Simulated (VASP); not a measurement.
Crystal: NdTe.

```xyz
2
Lattice="0.0000 3.1310 3.1310 3.1310 0.0000 3.1310 3.1310 3.1310 0.0000" Properties=species:S:1:pos:R:3 pbc="T T T"
Nd    0.0000    0.0000    0.0000
Te    3.1310    3.1310    3.1310
```

```yaml
Program: VASP 6.6.1
Task: relaxation of cell and atoms
Functional: r2SCAN
Dispersion: D3(BJ)
Potentials_or_basis: VASP PAW PBE potentials, release 64 (Nd, Te)
Cutoff: 600 eV
k_mesh: 7 × 7 × 7
Occupations: gaussian, width 0.05 eV
Spin: collinear spin, ferromagnetic start
Starting_moments: "[3.0, 0.0] μB"
```

At the start: pressure 3.7 GPa; volume 30.69 Å³/atom.

Question: Where does the relaxation end?

Answer: Over 7 steps the energy falls by 21.9 meV/atom and the volume is 32.69 Å³/atom (+6.5 %); space group Fm-3m (No. 225, to 0.05 Å); moment 3.71 μB per cell.

Step by step:
```tsv
step	energy change (eV)	largest force (eV/Å)	pressure (GPa)	volume (Å³)
1	0.0000	0.0000	3.67	61.39
2	-0.0310	0.0000	-1.74	67.85
3	-0.0439	0.0000	0.04	65.45
4	-0.0439	0.0000	-0.06	65.53
5	-0.0439	0.0000	-0.08	65.43
6	-0.0436	0.0000	0.34	65.12
7	-0.0438	0.0000	0.00	65.37
```

Final structure:
```
Nd Te
1.0
     0.00000    3.19735    3.19735
     3.19735    0.00000    3.19735
     3.19735    3.19735    0.00000
Nd Te
1 1
Cartesian
  0.0000 0.0000 0.0000
  3.1973 3.1973 3.1973
```

Caveat: the magnetic or orbital state may not be the lowest; the PAW data sets were made with another functional, which shifts forces and pressure a little; without U or exact exchange the f levels are misplaced, which can close gaps and shift moments and volumes; pairwise dispersion overbinds metals, which lowers pressure and volume.

Cost: the r2SCAN+D3(BJ) cell relaxation behind this (2 atoms in its input) took 37 min of wall time on one MPI rank of Intel Xeon Platinum 8175M (Skylake/Cascade Lake). The command was `mpirun -np 1 vasp_std > vasp.out`. The host was shared, so the time is rough.
